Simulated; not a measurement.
A crystal relaxed with r2SCAN+rVV10 in a plane-wave code has space group I-43m (No. 217) and a = 5.242 Å.

| atom | site | x | y | z |
| --- | --- | --- | --- | --- |
| Si | 2a | 0.0000 | 0.0000 | 0.0000 |
| Xx | 8c | 0.1720 | 0.1720 | 0.1720 |

With r2SCAN the valence top lies at H and the conduction bottom at Γ, 8.89 eV higher; the smallest vertical gap, at N–Γ (0.90 of the way from N), is 9.68 eV. The HSE06 gap is indirect, 10.31 eV (H to Γ), below the direct gap of 11.13 eV at N–Γ (0.90 of the way from N). The PBE gap is indirect, 7.96 eV (H to Γ), below the direct gap of 8.75 eV at N–Γ (0.90 of the way from N). Meshes: r2SCAN 8×8×8, HSE06 4×4×4, PBE 8×8×8. r2SCAN's ε∞ is 1.7 in all directions.

Q: Which element is Xx?
A. H
B. F
C. Cl
D. I

A: B. Xx is F: a 5-atom cell of SiF4 started from a crystallographic database. Si is surrounded by 4 F at 1.56 Å; F is surrounded by 1 Si at 1.56 Å.

(Simulation; spin polarisation is off.)

The meshes of the hybrids are coarse, so their gaps aren't converged to the digits shown.

Timing: 8 timed runs behind this (inputs of 5 atoms) took 2.6 to 43 s of wall time each (median 12 s), on 2 threads of AMD EPYC 7R13 (Zen 3), plus one NVIDIA H100 GPU for 2 of the runs. The hosts were shared, and the program was a development build.
